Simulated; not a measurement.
Crystal: MnPt3.

```
Pt Mn
1.0
     3.90000    0.00000    0.00000
     0.00000    3.90000    0.00000
     0.00000    0.00000    3.90000
Pt Mn
3 1
Direct
  0.50000 0.50000 0.00000
  0.50000 0.00000 0.50000
  0.00000 0.50000 0.50000
  0.00000 0.00000 0.00000
```

| Item | Value |
| --- | --- |
| Program | unnamed code |
| Task | single point |
| Functional | PBE |
| Potentials or basis | all-electron LAPW, scalar-relativistic |
| Cutoff | 274 eV (chosen from the basis error) |
| Basis error allowed | 0.001 eV/atom |
| k mesh | 7 × 7 × 7 |
| Occupations | fermi-dirac, width 0.05 eV |
| Spin | collinear spin, ferromagnetic start |
| Starting moments | [0.0, 0.0, 0.0, 4.0] μB |

On this cell: pressure 4.7 GPa; largest force zero by symmetry; net moment 4.23 μB per cell; site moments Pt +0.15; Mn +3.83 μB; band gap on the k mesh none (metal or under the smearing width).

The same run follows on a disturbed copy (atoms moved at random, drawn with an rms of 0.05 Å):

```
Pt Mn
1.0
     3.90000    0.00000    0.00000
     0.00000    3.90000    0.00000
     0.00000    0.00000    3.90000
Pt Mn
3 1
Direct
  0.50508 0.49345 0.00350
  0.50341 0.98534 0.50385
  0.99407 0.50138 0.50788
  0.99933 0.99459 0.01208
```

What does the disturbed cell give?

The energy (extrapolated to zero smearing) moves by +9.4 meV/atom; pressure 5.1 GPa; largest force 0.852 eV/Å; net moment 4.23 μB per cell; site moments Pt +0.15; Mn +3.82 μB; band gap on the k mesh none (metal or under the smearing width).

Forces on the atoms (eV/Å):
```
Pt  -0.408 -0.239  0.148
Pt  -0.345  0.741  0.094
Pt   0.626 -0.573 -0.074
Mn   0.127  0.071 -0.168
```

Stress tensor (GPa, compression positive):
```
 5.25 -0.27 -0.11
-0.27  5.11 -0.05
-0.11 -0.05  5.05
```

Of two timed runs behind this (PBE single point; inputs of 4 atoms), the shorter took 27 s of wall time and the longer 5.9 min, on 4 threads of Intel Xeon at 2.6 GHz (Ice Lake). Launch command: `dft run input.yaml --threads 4 --pin off --max-ram 12288MiB --backend cpu --events-out ev --progress --plain --runs-dir out`. The hosts were shared, and the program was a development build.
